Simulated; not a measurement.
The system is EuZn2Sb2.

```
CELL_PARAMETERS angstrom
4.51087 0.00000 0.00000
-2.25543 3.90652 0.00000
0.00000 0.00000 7.52255
ATOMIC_POSITIONS crystal
Eu 0.00000 0.00000 0.00000
Sb 0.33333 0.66667 0.26743
Sb 0.66667 0.33333 0.73257
Zn 0.33333 0.66667 0.63850
Zn 0.66667 0.33333 0.36150
```

The cell is a database's computed one.

Base run:

* Program: an electronic-structure code
* Functional: PBE
* Potentials or basis: built-in PAW
* Cutoff: 420 eV (not typed: the program's choice for these potentials)
* k mesh: 5 × 5 × 3
* Occupations: fermi-dirac, width 0.05 eV
* Spin: non-collinear spin, ferromagnetic start, spin-orbit coupling
* Starting moments: [[7.0, 0.0, 0.0], [0.0, 0.0, 0.0], [0.0, 0.0, 0.0], [0.0, 0.0, 0.0], [0.0, 0.0, 0.0]] μB

Its results: band gap on the k mesh none (metal or under the smearing width); pressure 0.8 GPa; net moment 6.90 μB per cell; largest force 0.163 eV/Å.

Q: The run is repeated on the same cell with these changes: functional from PBE to r2SCAN; cutoff from 420 eV (not typed: the program's choice for these potentials) to 500 eV (not typed: the program's choice for these potentials); moments at the start from [7.0, 0.0, 0.0, 0.0, 0.0, 0.0, 0.0, 0.0, to [4.04, 4.04, 4.04, 0.0, 0.0, 0.0, 0.0, 0. What comes out?

A: Band gap on the k mesh none (metal or under the smearing width); pressure -0.2 GPa; net moment 6.91 μB per cell; largest force 0.028 eV/Å.

Caveats: a cell with one magnetic atom can't hold antiferromagnetic order, which such compounds often take; without U or exact exchange the f levels are misplaced, which can close gaps and shift moments and volumes; the thresholds are loose for stress (some runs); the magnetic or orbital state may not be the lowest (some runs); the PAW data sets come from PBE, with cores solved anew for the run's functional, which leaves a small shift of forces and pressure (some runs).

Wall-clock times with 5 atoms in the input: PBE band structure with spin-orbit coupling, 3.8 min; r2SCAN band structure with spin-orbit coupling, 7.2 min. They ran on 2 threads of Intel Xeon Platinum 8488C (Sapphire Rapids). Launch command: `dft run input.yaml --threads 2 --pin off --max-ram 5632MiB --backend cpu --events-out ev --progress --plain --runs-dir out`. This isn't a like-for-like benchmark. The hosts were shared, so the times are rough. The program was a development build.
